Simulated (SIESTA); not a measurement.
SiO2:

```
Si O
1.0
     4.91497    0.00000    0.00000
    -2.45748    4.25649    0.00000
     0.00000    0.00000    5.43130
Si O
3 6
Direct
  0.46891 0.00000 0.33333
  0.00000 0.46891 0.66667
  0.53109 0.53109 0.00000
  0.85583 0.58661 0.88178
  0.73078 0.14417 0.54844
  0.41339 0.26922 0.21511
  0.14417 0.73078 0.45156
  0.58661 0.85583 0.11822
  0.26922 0.41339 0.78489
```

The cell comes from a database or a generator and needn't be the stable form of this composition.

Program: SIESTA 5.4.2. Alike in all runs: no spin polarisation; cell as given; k mesh 6 × 6 × 5; smearing fermi-dirac 0.05 eV; grid cutoff 800 Ry; energy shift 0.003 Ry.

**Question.** Order these runs on this cell by their pressure, lowest first.
A. level vdW-DF; potentials or basis PseudoDojo 0.4 standard (PBE files), DZP (energy shift 0.003 Ry)
B. level PBE; potentials or basis PseudoDojo 0.4 standard (PBE files), SZ (energy shift 0.003 Ry)
C. level vdW-DF2; potentials or basis PseudoDojo 0.4 standard (PBE files), DZP (energy shift 0.003 Ry)
D. level PBE; potentials or basis PseudoDojo 0.4 standard (PBE files), DZ (energy shift 0.003 Ry)
E. level vdW-DF-cx; potentials or basis PseudoDojo 0.4 standard (PBE files), DZP (energy shift 0.003 Ry)

**Answer.** E (6.2 GPa), A (9.2 GPa), C (11.0 GPa), D (23.1 GPa), B (31.0 GPa).

Caveats: the basis of atomic orbitals isn't converged, which shifts pressures, moduli and gaps; the potentials were made for another functional, which shifts forces and pressure (some runs); the basis has no polarisation orbitals (some runs); the pressure on the cell as given is tens of GPa (some runs).

Wall-clock times with 9 atoms in the input: PBE band structure (2 runs), 36 to 52 s each; vdW-DF-cx single point, 3.1 min; vdW-DF single point, 3.1 min; vdW-DF2 single point, 3.4 min. They ran on one thread of AMD EPYC 7R43 (Zen 3) or Arm Neoverse V1. Launch command of the longest: `siesta SiO2.fdf > SiO2.out 2>&1`. Each time covers all that its run computed. The hosts were shared with other jobs, which can slow a run.
